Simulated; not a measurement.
**AlP (F-43m): check of PAW against all-electron LAPW from a Python script**

How well does PAW follow the all-electron answer for AlP (F-43m)? The task is a check of PAW against all-electron LAPW, for AlP (F-43m).

The COD entry's cell or inner coordinates are ideal or old and differ from later refinements, so a difference from it is no clean test against experiment.

Computed with the Python package of the program. The levels of theory stand in the script.

## 1. The structure

Symmetry: F-43m, No. 216, cubic system. Conventional cell: a = 5.451 Å, b = 5.451 Å, c = 5.451 Å, α = 90.00°, β = 90.00°, γ = 90.00°. Around Al (site symmetry -43m) lie 4 P at 2.36 Å. P (site symmetry -43m) is surrounded by 4 Al at 2.36 Å.

The script holds or builds the structure itself.

## 2. The script

The input, paw_lapw_alp.py:

```python
"""PAW against all-electron LAPW for AlP."""

import dft as az
import numpy as np


def count_gap(report):
    # lowest empty less highest filled band, counting bands; zero where they overlap
    return max(report.get("gap_by_band_count_ev") or 0.0, 0.0)


def main() -> None:
    vectors = np.array([
        [0.0, 2.7255, 2.7255],
        [2.7255, 0.0, 2.7255],
        [2.7255, 2.7255, 0.0],
    ])
    xtal = (
        az.Lattice.of(vectors)
        .atom("Al", (0.0, 0.0, 0.0))
        .atom("P", (0.25, 0.25, 0.25))
    )

    setup = (
        xtal.calculation()
        .occupations(az.OccupationsMethod.FIXED)
        .functional("PBE")
        .kpoints(6, 6, 6)
        .stress()
        .forces()
        .band_table()
    )
    variants = {
        "PAW": setup.pseudopotentials("paw"),
        "LAPW": setup.pseudopotentials("all_electron", lapw=True),
    }
    # totals differ by the cores that each treatment holds, so compare what does not depend on them
    rows = []
    for label, variant in variants.items():
        summary = variant.run(threads=1).report
        levels = np.array(summary["eigenvalues_ev"][0]) - summary["fermi_energy_ev"]
        print(label, "levels at the first k-point near E_F:", np.round(levels[np.abs(levels) < 5], 3))
        rows.append((label, summary["n_electrons"], np.trace(summary["stress_gpa"]) / 3, count_gap(summary)))
    lines = [",".join(["treatment", "electrons in bands", "P GPa", "gap by band count eV"])] + [",".join(f"{v:.4f}" if isinstance(v, float) else str(v) for v in row) for row in rows]
    print("\n".join(lines))
    with open("paw_lapw.csv", "w") as handle:
        handle.write("\n".join(lines) + "\n")


if __name__ == "__main__":
    main()
```

## 3. The input behind the calls

The engine receives this input (first run):

```yaml
crystal:
  lattice:
    - [0.0, 2.7255, 2.7255]
    - [2.7255, 0.0, 2.7255]
    - [2.7255, 2.7255, 0.0]
  atoms:
    - { symbol: Al, position: [0.0, 0.0, 0.0] }
    - { symbol: P, position: [0.25, 0.25, 0.25] }
kpoints:
  mp_grid:
    grid: [6, 6, 6]
hamiltonian:
  xc: pbe
  pseudopotentials:
    kind: paw
scf:
  occupations:
    method: fixed
output:
  forces: true
  stress: true
  eigenvalues: true
```

## 4. The run

Run with:

```console
> python paw_lapw_alp.py
```

The program printed:

```text
DeckWarning: basis.ecutwfc = 420 eV, auto-derived from the records' recommended cutoffs: set by Al (normal level)
PAW levels at the first k-point near E_F: [-0.    -0.     0.     3.349  4.567  4.567  4.567]
LAPW levels at the first k-point near E_F: [-0.    -0.     0.     3.343  4.564  4.564  4.564]
treatment,electrons in bands,P GPa,gap by band count eV
PAW,8.0000,2.7793,1.5688
LAPW,24.0000,2.7237,1.5681
```

(Warnings from the package without file and line.)

Wall time 6 s (1 thread of Arm Neoverse V1, shared host); peak memory 0.38 GiB.

## 5. Inputs of later runs

The engine's inputs for the other runs:

Run 2, against run 1:

```diff
@@ -15 +15,2 @@
-    kind: paw
+    kind: all_electron
+    lapw: {}
```

## 6. What each run gave

The 2 runs, in the order started:

```
run    potentials  energy (eV/atom)  pressure (GPa)  gap on the mesh (eV)  SCF cycles  CPU time (s)
  1           paw         -647.2125            2.78                  1.57           6          0.81
  2  all_electron        -7958.8732            2.72                  1.57           6           4.6
```

Totals hang on method, basis and potentials, so only like runs compare.

## 7. What came out

```
              quantity     value
         runs compared         2
difference in pressure  0.06 GPa
     difference in gap  0.001 eV
```

PAW gives 2.779 GPa and LAPW 2.724 GPa, 0.06 GPa apart. They took 0.8 and 4.6 s of processor time. The computed bands are complete only to about 4.6 eV above the Fermi level. Of the deposited cell: the entry's cell lengths or inner coordinates differ somewhat from later room-temperature determinations. Levels are Kohn-Sham eigenvalues on this mesh. Pressure is positive in compression; the treatments may keep other shells as core, so totals and counts of electrons can differ.
